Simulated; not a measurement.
**Could BiClO exist in this structure?**

Plane-wave DFT with scalar-relativistic PAW potentials. The crystal relaxes under PBE to P4/nmm with a = 3.911 Å, c = 8.108 Å, 20.67 Å³/atom. No spin polarisation.

```xyz
6
Lattice="3.9109 0.0000 0.0000 0.0000 3.9109 0.0000 0.0000 0.0000 8.1080" Properties=species:S:1:pos:R:3 pbc="T T T"
Bi    1.9554    0.0000    2.7763
Bi    0.0000    1.9554    5.3316
Cl    0.0000    1.9554    1.3852
Cl    1.9554    0.0000    6.7228
O     0.0000    0.0000    4.0540
O     1.9554    1.9554    4.0540
```

**Question.** Test it against the elements, against displacements at the zone centre and against strain.

**Answer.**
- Energy over the elements: -1.262 eV/atom (PBE, standard states in the same functional, gases uncorrected)
- Optical modes at Γ: all 15 real, 76 to 476 cm⁻¹ (LDA, without the LO-TO term)
- Least eigenvalue of the elastic tensor: 30 GPa (LDA)

It passes all three tests. So it is a local minimum against everything tried and bound against the elements. Modes at other wave vectors, other structures and decomposition into other compounds weren't tested here. The modes and the tensor belong to cells relaxed at their own level (17.72 Å³/atom for the tensor), not to the cell shown; modes and shear constants soften as a cell grows, so the larger cell shown may fail a test that the smaller one passes.

Spin–orbit coupling is left out, which can shift energies with elements as heavy as these. The cell holds layers, and where no dispersion correction was added their binding is poorly described.

Timing: 9 timed runs behind this took 0.91 s to 18 min of wall time each (median 23 s), on 1 to 4 threads of Arm Neoverse V2 or Intel Xeon at 2.5 GHz (Skylake/Cascade Lake), where recorded. Among them: PBE cell relaxation (6 atoms), 15 s on one thread; LDA elastic-constant run (6 atoms), 5.8 min on 2 threads; LDA phonon run, 18 min on 2 threads. Each time covers all that its run computed. Some hosts were shared, and the program was a development build.
